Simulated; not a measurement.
CuO (Tenorite): equation of state with RPBE+D3(BJ)

The system is CuO (Tenorite).

```
Cu O
1.0
     2.34185   -1.71130    0.00000
     2.34185    1.71130    0.00000
    -0.85003    0.00000    5.05787
Cu O
2 2
Direct
  0.50000 0.00000 0.50000
  0.00000 0.50000 0.00000
  0.41840 0.58160 0.75000
  0.58160 0.41840 0.25000
```

```
Program             : unnamed code
Task                : equation of state
Functional          : RPBE
Dispersion          : D3(BJ)
Potentials or basis : built-in PAW
Cutoff              : 420 eV
Density cutoff      : 1680 eV
k mesh              : 10 × 10 × 5
Occupations         : fermi-dirac, width 0.05 eV
Spin                : no spin polarisation
```

| Item | Value |
| --- | --- |
| Equilibrium volume | 9.50 Å³/atom (rough: see the caveat) |
| Bulk modulus at fixed shape and positions | 213 GPa (rough) |

Energy against volume, from the lowest point:
```
volume (Å³/atom)  energy (meV/atom)
           9.527               0.00
           9.730               3.59
           9.932              12.17
          10.135              25.14
          10.338              41.98
          10.540              62.25
          10.743              85.52
```

All runs of the series together: 11 s on 2 threads of AMD EPYC 9R45 96-Core Processor (Zen 5) (shared host).

Caveat: the potentials were made for another functional, which shifts forces and pressure; the minimum lies near or beyond the end of the volumes run; the cell was scaled at fixed shape and fractional positions, which overstates the stiffness of a crystal with free parameters, most of all of layers and chains; the run has no spin polarisation.
